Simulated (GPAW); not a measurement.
Ca:

```
Ca
1.0
    -2.24000    2.24000    2.24000
     2.24000   -2.24000    2.24000
     2.24000    2.24000   -2.24000
Ca
1
Direct
  0.00000 0.00000 0.00000
```

This isn't the form of Ca at room conditions, which is fcc.

| Property | Result |
| --- | --- |
| Program | GPAW 26.7.0 |
| Task | relaxation of cell and atoms |
| Functional | PBEsol |
| Potentials or basis | PAW data sets generated in the run's folder for this functional |
| Cutoff | 600 eV |
| Basis | pw |
| k mesh | 8 × 8 × 8 |
| Occupations | fermi-dirac, width 0.05 eV |
| Spin | no spin polarisation |

At the start: pressure -1.5 GPa; volume 44.96 Å³/atom.

Q: Where does the relaxation end?

A: Over 3 steps the energy falls by 20.6 meV/atom and the volume is 40.52 Å³/atom (-9.9 %); space group Im-3m (No. 229, to 0.05 Å).

The path:
```
step  energy change (eV)  largest force (eV/Å)  pressure (GPa)  volume (Å³)
   1              0.0000                0.0000           -1.49        44.96
   2             -0.0067                0.0000           -1.26        44.16
   3             -0.0206                0.0000            0.05        40.52
```

Final structure:
```
Ca
1.0
    -2.16377    2.16377    2.16377
     2.16377   -2.16377    2.16377
     2.16377    2.16377   -2.16377
Ca
1
Cartesian
  0.0000 0.0000 0.0000
```

Caveat: the real-space grid changes only in steps as the cell moves.

The PBEsol cell relaxation behind this took 39 s of wall time on one thread of AMD EPYC 7R43 (Zen 3). The host was shared with other jobs, which can slow a run.
